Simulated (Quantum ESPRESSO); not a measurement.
BaO, 2 atoms in the cell. It takes space group Fm-3m (No. 225, cubic). The conventional cell has a = 5.500 Å, b = 5.500 Å, c = 5.500 Å, α = 90.00°, β = 90.00°, γ = 90.00°. Ba (site symmetry m-3m) has 6 O at 2.75 Å as nearest neighbours. O (site symmetry m-3m) is surrounded by 6 Ba at 2.75 Å. 

| Property | Result |
| --- | --- |
| Program | Quantum ESPRESSO 7.5 |
| Task | band structure |
| Functional | LDA |
| Potentials or basis | GBRV 1.5 LDA |
| Cutoff | 612 eV |
| Density cutoff | 4898 eV |
| k mesh | 8 × 8 × 8 |
| Occupations | fermi-dirac, width 0.05 eV |
| Spin | no spin polarisation |
| Form of the LDA correlation | PZ81 |
| Mixing beta | 0.5 |
| Most SCF iterations | 120 |
| SCF threshold | 4e-10 Ry |

Potentials or basis: GBRV 1.5 LDA.

Run with:

```sh
$ OMP_NUM_THREADS=1 mpirun -n 2 pw.x -nk 2 -in pw.in > pw.out
$ OMP_NUM_THREADS=1 mpirun -n 2 pw.x -nk 2 -in bands.in > bands.out
```

Hardware: 2 MPI ranks on Arm Neoverse V2 (shared host).

Question: How long does it take, and how much memory?

Answer: It took 16 s on 2 MPI ranks on Arm Neoverse V2, with other jobs on the host, peak memory 0.34 GiB a rank. Counts: scf iterations 11, k pools 2, bands 14, k points 29, g dense 32455.
